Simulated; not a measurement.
# TiPd: pressure up to the limit of the methods

Aim: compress TiPd step by step, far beyond the usual range, and follow pressure and electronic structure. Methods of the runs shown: LAPW, norm-conserving and crystal datasets. Companion runs by PAW are cited. Its runs: the reference run (LAPW); volume scaled by 1 (norm-conserving); volume scaled by 0.75 (LAPW); volume scaled by 0.7 (LAPW); volume scaled by 0.65 (LAPW and crystal datasets).

Program: an electronic-structure code. Level of theory: DFT PBE, with the methods named in each step. These are calculated values, not measurements.

1 further run of the same task is left out (it didn't finish).

### 1 The structure to begin with

The structure is tetragonal, space group P4/mmm (No. 123). The conventional cell has a = 2.815 Å, b = 2.815 Å, c = 3.866 Å, α = 90.00°, β = 90.00°, γ = 90.00°. Ti (site symmetry 4/mmm) has 8 Pd at 2.77 Å and 4 Ti at 2.81 Å as nearest neighbours. Pd (site symmetry 4/mmm) has 8 Ti at 2.77 Å and 4 Pd at 2.81 Å as nearest neighbours.

Coordinates:

```
Ti Pd
1.0
     2.81471    0.00000    0.00000
     0.00000    2.81471    0.00000
     0.00000    0.00000    3.86576
Ti Pd
1 1
Direct
  0.00000 0.00000 0.00000
  0.50000 0.50000 0.50000
```

Whether this phase is the stable one at these pressures isn't tested.

Atoms are numbered in the order of the input: Ti1, Pd2.

### 2 The reference volume, LAPW

Contents of input.yaml:

```yaml
crystal:
  lattice:
    - [2.81470904, 0.0, 0.0]
    - [0.0, 2.81470904, 0.0]
    - [0.0, 0.0, 3.86576424]
  atoms:
    - { symbol: Ti, position: [0.0, 0.0, 0.0] }
    - { symbol: Pd, position: [0.5, 0.5, 0.5] }
kpoints:
  mp_grid: { grid: [13, 13, 9] }
  band_path:
    path:
      - [0.0, 0.0, 0.0]
      - [0.0, 0.5, 0.0]
      - [0.5, 0.5, 0.0]
      - [0.0, 0.0, 0.0]
      - [0.0, 0.0, 0.5]
      - [0.0, 0.5, 0.5]
      - [0.5, 0.5, 0.5]
      - [0.0, 0.0, 0.5]
      - [0.0, 0.5, 0.0]
    npoints: 14
scf:
  occupations: { method: fermi_dirac, width: 0.05 }
hamiltonian:
  xc: pbe
  pseudopotentials: { kind: all_electron, lapw: { basis_error: 0.001 } }
output:
  forces: true
  stress: true
  eigenvalues: true
  populations: true
```

Launch:

```console
$ dft run input.yaml --threads 1 --pin off --max-ram 2048MiB --backend cpu --events-out ev --progress --plain --runs-dir out
```

### 3 Volume scaled by 1, norm-conserving

Contents of input.yaml:

```yaml
crystal:
  lattice:
    - [2.81470904, 0.0, 0.0]
    - [0.0, 2.81470904, 0.0]
    - [0.0, 0.0, 3.86576424]
  atoms:
    - { symbol: Ti, position: [0.0, 0.0, 0.0] }
    - { symbol: Pd, position: [0.5, 0.5, 0.5] }
kpoints:
  mp_grid: { grid: [13, 13, 9] }
scf:
  occupations: { method: fermi_dirac, width: 0.05 }
hamiltonian:
  xc: pbe
  pseudopotentials: { kind: nc }
output:
  forces: true
  stress: true
  eigenvalues: true
  populations: true
```

### 4 Volume scaled by 0.75, LAPW

Contents of input.yaml:

```yaml
crystal:
  lattice:
    - [2.5573328797, 0.0, 0.0]
    - [0.0, 2.5573328797, 0.0]
    - [0.0, 0.0, 3.5122799038]
  atoms:
    - { symbol: Ti, position: [0.0, 0.0, 0.0] }
    - { symbol: Pd, position: [0.5, 0.5, 0.5] }
kpoints:
  mp_grid: { grid: [13, 13, 9] }
  band_path:
    path:
      - [0.0, 0.0, 0.0]
      - [0.0, 0.5, 0.0]
      - [0.5, 0.5, 0.0]
      - [0.0, 0.0, 0.0]
      - [0.0, 0.0, 0.5]
      - [0.0, 0.5, 0.5]
      - [0.5, 0.5, 0.5]
      - [0.0, 0.0, 0.5]
      - [0.0, 0.5, 0.0]
    npoints: 6
scf:
  occupations: { method: fermi_dirac, width: 0.05 }
hamiltonian:
  xc: pbe
  pseudopotentials: { kind: all_electron, lapw: { basis_error: 0.001 } }
output:
  forces: true
  stress: true
  eigenvalues: true
  populations: true
```

### 5 Volume scaled by 0.7, LAPW

Edit input.yaml of step 4 so:

```diff
@@ -2,5 +2,5 @@
   lattice:
-    - [2.5573328797, 0.0, 0.0]
-    - [0.0, 2.5573328797, 0.0]
-    - [0.0, 0.0, 3.5122799038]
+    - [2.4991914204, 0.0, 0.0]
+    - [0.0, 2.4991914204, 0.0]
+    - [0.0, 0.0, 3.4324275385]
   atoms:
```

### 6 Volume scaled by 0.65, LAPW

Edit input.yaml of step 5 so:

```diff
@@ -2,5 +2,5 @@
   lattice:
-    - [2.4991914204, 0.0, 0.0]
-    - [0.0, 2.4991914204, 0.0]
-    - [0.0, 0.0, 3.4324275385]
+    - [2.4382110406, 0.0, 0.0]
+    - [0.0, 2.4382110406, 0.0]
+    - [0.0, 0.0, 3.3486761567]
   atoms:
```

### 7 Volume scaled by 0.65, crystal datasets

Contents of input.yaml:

```yaml
crystal:
  lattice:
    - [2.4382110406, 0.0, 0.0]
    - [0.0, 2.4382110406, 0.0]
    - [0.0, 0.0, 3.3486761567]
  atoms:
    - { symbol: Ti, position: [0.0, 0.0, 0.0] }
    - { symbol: Pd, position: [0.5, 0.5, 0.5] }
kpoints:
  mp_grid: { grid: [13, 13, 9] }
scf:
  occupations: { method: fermi_dirac, width: 0.05 }
hamiltonian:
  xc: pbe
  pseudopotentials: { kind: all_electron, datasets: crystal }
output:
  forces: true
  stress: true
  eigenvalues: true
  efg: { contact_densities: true }
```

(Steps that only read results are left out.)

**Question.** What will these runs give? Wanted: LAPW pressure at 0.65 of the volume; PAW pressure at 0.65 of the volume; crystal datasets pressure at 0.65 of the volume; fitted bulk modulus at zero pressure.

**Answer**, as computed:

| quantity | value |
| --- | --- |
| LAPW pressure at 0.65 of the volume | 190.4 GPa |
| PAW pressure at 0.65 of the volume | 190.1 GPa |
| crystal datasets pressure at 0.65 of the volume | 190.4 GPa |
| fitted bulk modulus at zero pressure (LAPW) | 163 GPa |
| its pressure derivative | 4.21 |

By LAPW the pressure climbs to 190 GPa at 0.65 of the first volume. One third-order Birch-Murnaghan curve follows these points (B₀ = 163 GPa, B′ = 4.21, misfit at most 0.12 GPa). A fit over so wide a range leans to the high pressures, so B₀ can be off by several per cent. Where LAPW's pressure is over 3 GPa, PAW's departs from it by at most 0.7 %, at 1 of the volume. The ions are at rest, and the electrons smeared by 0.05 eV.

Cost: 10 timed runs behind this (inputs of 2 atoms) needed 6.1 to 53 s of wall time each (median 26 s), on one thread of Intel Xeon Platinum 8259CL (Skylake/Cascade Lake). The hosts were shared, and the program was a development build.
